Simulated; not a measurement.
## YHg: frozen-core PAW against all-electron methods

```
Y Hg
1.0
     3.68200    0.00000    0.00000
     0.00000    3.68200    0.00000
     0.00000    0.00000    3.68200
Y Hg
1 1
Direct
  0.50000 0.50000 0.50000
  0.00000 0.00000 0.00000
```

Atom numbers follow the list: Y1, Hg2.

The cell is COD entry 1523310, as deposited and not checked against the literature; nothing was relaxed.

Spin polarisation is left out, and whether a magnetic state lies lower isn't shown here.

Spin–orbit coupling is left out, though it moves levels of the heavy atoms by tenths of an eV or more.

Methods: DFT, PBE, PAW with the program's default frozen-core files, scalar-relativistic; DFT, PBE, all-electron LAPW, scalar-relativistic.

For PAW: a Γ-centred 11×11×11 k mesh, Fermi–Dirac smearing of 0.08 eV, cutoff 420 eV, no spin polarisation. LAPW targets a basis error of 0.25 meV/atom. The runs share mesh, smearing and spin set-up. Plane-wave (PAW) pressures include the program's estimate of the Pulay term.

Stress and pressure are positive in compression.

Levels count from the Fermi level.

PAW results:

```csv
quantity,PAW
pressure (GPa),2.57
highest filled level at R (eV),-1.894
lowest empty level at R (eV),4.886
highest filled level at X (eV),-3.615
lowest empty level at X (eV),0.010
```

Question: What does all-electron LAPW give for the same quantities?

Answer: 
```csv
quantity,LAPW
pressure (GPa),2.56
highest filled level at R (eV),-1.894
lowest empty level at R (eV),4.887
highest filled level at X (eV),-3.616
lowest empty level at X (eV),0.010
```

Timing: of two timed runs behind this (inputs of 2 atoms), the shorter needed 15 s of wall time and the longer 38 s, on one thread (processor not recorded). Launch command: `dft run input.yaml --threads 1 --pin off --max-ram 2048MiB --backend cpu --events-out ev --progress --plain --runs-dir out`. The program was a development build.
